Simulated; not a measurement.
## Settings compared: Cu3SbS4

The input file (plane waves):

```yaml
crystal:
  lattice:
    - [-2.6763094, 2.6763094, 5.35261881]
    - [2.6763094, -2.6763094, 5.35261881]
    - [2.6763094, 2.6763094, -5.35261881]
  atoms:
    - { symbol: Sb, position: [0.0, 0.0, 0.0] }
    - { symbol: S, position: [0.375, 0.375, 0.5] }
    - { symbol: S, position: [0.625, 0.125, 0.0] }
    - { symbol: S, position: [0.875, 0.875, 0.5] }
    - { symbol: S, position: [0.125, 0.625, 0.0] }
    - { symbol: Cu, position: [0.75, 0.25, 0.5] }
    - { symbol: Cu, position: [0.25, 0.75, 0.5] }
    - { symbol: Cu, position: [0.5, 0.5, 0.0] }
kpoints:
  mp_grid: { grid: [5, 5, 5], shift: [0, 0, 0] }
magnetization:
  spin_polarized: true
scf:
  occupations: { method: fermi_dirac }
hamiltonian:
  pseudopotentials: { kind: paw }
  xc: r2scan
basis:
  ecutwfc: 500
output:
  forces: true
  stress: true
  eigenvalues: true
```

The command:

```bash
dft run input.yaml --threads 1 --pin off --max-ram 2560MiB --backend cpu --events-out ev --progress --plain --runs-dir out
```

Origin of the cell: a database entry, scaled a little.

The smearing width isn't typed, so it takes its default of 0.1 eV.

Output of this run (shortened):

```
SCF iter   1: F=—  HF=-30018.682134 eV  Δρ=1.93e-2  dr2=3.41e0  dr2_τ=1.35e-2  dr2_m=0.00e0  M=0.000 μB ∫|m|=0.000 μB  defer=2
SCF iter   2: F=—  HF=-30018.377353 eV  Δρ=1.37e-2  dr2=1.46e0  dr2_τ=1.98e-3  dr2_m=0.00e0  M=0.000 μB ∫|m|=0.000 μB  defer=60
SCF iter   3: F=—  HF=-30016.186725 eV  Δρ=2.59e-2  dr2=3.72e-1  dr2_τ=1.27e-2  dr2_m=5.81e-1  M=2.213 μB ∫|m|=2.224 μB  defer=60
SCF iter   4: F=—  HF=-30018.137515 eV  Δρ=2.50e-2  dr2=5.84e-1  dr2_τ=9.24e-3  dr2_m=4.84e-1  M=0.016 μB ∫|m|=0.336 μB  defer=76
SCF iter   5: F=—  HF=-30018.257649 eV  Δρ=2.02e-2  dr2=4.18e-1  dr2_τ=1.55e-3  dr2_m=1.56e-1  M=0.023 μB ∫|m|=0.217 μB  defer=70
[… 4 lines left out …]
SCF iter  10: F=—  HF=-30018.297901 eV  Δρ=1.25e-4  dr2=1.31e-4  dr2_τ=6.92e-7  dr2_m=0.00e0  M=0.000 μB ∫|m|=0.000 μB  defer=41
SCF iter  11: F=—  HF=-30018.297973 eV  Δρ=5.78e-5  dr2=2.26e-5  dr2_τ=7.54e-8  dr2_m=0.00e0  M=0.000 μB ∫|m|=0.000 μB  defer=41
SCF iter  12: F=—  HF=-30018.297933 eV  Δρ=2.56e-5  dr2=2.60e-6  dr2_τ=4.23e-9  dr2_m=0.00e0  M=0.000 μB ∫|m|=0.000 μB  defer=41
SCF iter  13: F=—  HF=-30018.297933 eV  Δρ=1.09e-5  dr2=5.02e-7  dr2_τ=1.10e-9  dr2_m=0.00e0  M=0.000 μB ∫|m|=0.000 μB  defer=41
SCF iter  14: F=-30018.297933 eV  HF=-30018.297933 eV  Δρ=2.05e-6  dr2=2.65e-8  dr2_τ=9.76e-11  dr2_m=0.00e0  M=0.000 μB ∫|m|=0.000 μB
SCF 1 converged in 14 iterations: F = -30018.297933 eV  dr2 = 2.65e-8
SCF converged after 14 iterations
Magnetization: 0.0000 μB (48.0000 up, 48.0000 down)
Absolute magnetization: 0.0000 μB (∫|ρ↑−ρ↓|)
Spin contamination: 0.0000 ħ² per cell (⟨S²⟩ above its minimum at these occupations)
Per-site moments (μB) at R_I (Å): [(0.0, 0.956073), (0.0, 0.956073), (0.0, 0.956073), (0.0, 0.956073), (0.0, 0.956073), (0.0, 0.956073), (0.0, 0.956073), (0.0, 0.956073)]
Free energy (F): -30018.297933 eV
Harris-Foulkes:  -30018.297933 eV  (|F-HF|=5.63e-9)
Internal energy: -30018.292054 eV  (E = F + TS)
E sigma→0 (E₀):  -30018.294994 eV
Entropy (-TS):   -0.005879 eV (-0.735 meV/atom)
Fermi energy:    9.190046 eV
--- Per-component energies (eV) ---
  E_band       = -1739.477521
  E_kinetic    = 1536.472359
  E_local      = -18987.663919  (includes V_loc(G=0)·N_el)
  E_nonlocal   = 1694.292397
  E_hartree    = 8433.259565
  E_xc         = -742.349453
  E_vxc        = -849.102033  (∫ρ·V_xc dr)
  E_paw        = -12101.804109  (= ΣΔE_a)
  E_vpaw       = -2050.431289  (= ΣTr[D̂ρ^β])
  E_aug_tail   = 0.000443  (compensation charges beyond the density's cutoff)
  E_vtau       = 50.435353  (kinetic-family band-sum trace: ∫τ·v_τ [+ j·A + Jᵃ·Aᵃ] dr)
  E_ewald      = -9849.662983
  E_core_change = -0.836354  (= ΣΔE_core)
  E_smearing   = -0.005879  (= −TS)
[… 6 lines left out …]
  atom   4  S     -0.763993    -0.763993     0.949002
  atom   5  S     -0.763993     0.763993    -0.949002
  atom   6  Cu     0.000000     0.000000    -0.000000
  atom   7  Cu     0.000000    -0.000000    -0.000000
  atom   8  Cu     0.000000     0.000000     0.000000
  max |Σ_I F_I| component: 1.37e-16 eV/Å
--- Stress (GPa, compression-positive) ---
        2.618547       0.000000       0.000000
        0.000000       2.618547      -0.000000
        0.000000      -0.000000       2.710702
  P = ⅓ Tr σ = 2.6493 GPa (26.493 kbar)
```

The same input was run again with these changes:

1. `scf.mixing.algorithm` default → msr1; `scf.mixing.beta` default → 0.7; `scf.mixing.ndim` default → 8; `scf.lower_state_search` default → standard
2. `hamiltonian.hubbard` default → { sites: [{ species: Cu, l: d, u_eff: 4.0 }], double_counting: amf }
3. `scf.initial_density.chi_scale` default → 0.0; `kpoints.mp_grid.grid` [5, 5, 5] → [2, 2, 2]; `hamiltonian.hubbard` default → { sites: [{ species: Cu, l: d, u_eff: 8.0 }], double_counting: fll }
4. `total_charge` default → 10; `scf.max_iter` default → 60

| run | end | SCF iterations | P (GPa) | max force component (eV/Å) | moment (μB) | ΔE(σ→0) (meV/atom) |
| --- | --- | --- | --- | --- | --- | --- |
| base | converged | 14 | 2.65 | 0.949 | 0.00 | 0 |
| 1 | converged | 19 | 2.65 | 0.949 | 0.00 | 0.00 |
| 2 | converged | 14 | 2.65 | 0.953 | 0.00 | – |
| 3 | converged | 13 | 4.17 | 0.491 | 0.00 | – |
| 4 | converged | 41 | – | 1.791 | 0.00 | – |

Energies are compared only where functional, datasets, charge and starting cell are the same.

Not properties of the system: run 3 (too coarse or loose: `kpoints.mp_grid.grid` = [2, 2, 2]), run 4 (a charge that the system can't hold).

Caveats of the base run: no spin-orbit coupling, though heavy elements are present; spin is on but no moment was typed.

Run 4: charged cell with a uniform background, whose pressure depends on convention; no moments, though an odd count or open d shells may carry them; the k mesh is coarse if the cell is a metal.

Time of the base run: 40 s on 1 thread of Intel(R) Xeon(R) Platinum 8375C CPU @ 2.90GHz (Ice Lake), with other jobs on the host, peak memory 1.1 GiB, from the program's own first density.
